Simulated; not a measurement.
Crystal: AlAs.

```xyz
2
Lattice="0.0000 2.8304 2.8304 2.8304 0.0000 2.8304 2.8304 2.8304 0.0000" Properties=species:S:1:pos:R:3 pbc="T T T"
As    4.2456    4.2456    4.2456
Al    0.0000    0.0000    0.0000
```

Base run:

| Property | Result |
| --- | --- |
| Program | unnamed code |
| Functional | PBE0 |
| Potentials or basis | built-in PAW |
| Cutoff | 420 eV (not typed: the program's choice for these potentials) |
| k mesh | 5 × 5 × 5 |
| Occupations | fermi-dirac, width 0.05 eV |
| Spin | no spin polarisation |

Its results: band gap on the k mesh 2.98 eV, indirect (least direct gap 3.61 eV); pressure 0.9 GPa.

**Question.** The run is repeated on the same cell with these changes: k mesh from 5 × 5 × 5 to 4 × 4 × 4; spin from no spin polarisation to spin-orbit coupling, no magnetisation; potential files from those of the base run to others of the same set. What comes out?

**Answer.** Band gap on the k mesh 2.66 eV, indirect (least direct gap 3.56 eV); pressure 1.1 GPa.

Several settings changed at once, so the effect can't be laid on one alone.

Caveats: some runs use coarse meshes; the PAW data sets come from PBE, with cores solved anew for the run's functional, which leaves a small shift of forces and pressure; the thresholds are loose for stress; the k mesh misses the band edges, so the gap on the mesh is wider than the one along the path (some runs).

Wall-clock times with 2 atoms in the input: PBE0 single point with spin-orbit coupling, 48 s; PBE0 band structure, 2.5 min. They ran on 2 threads of Intel Xeon Platinum 8559C (Emerald Rapids). The times give a sense of scale, and aren't a controlled comparison. The hosts were shared, so the times are rough. The program was a development build.
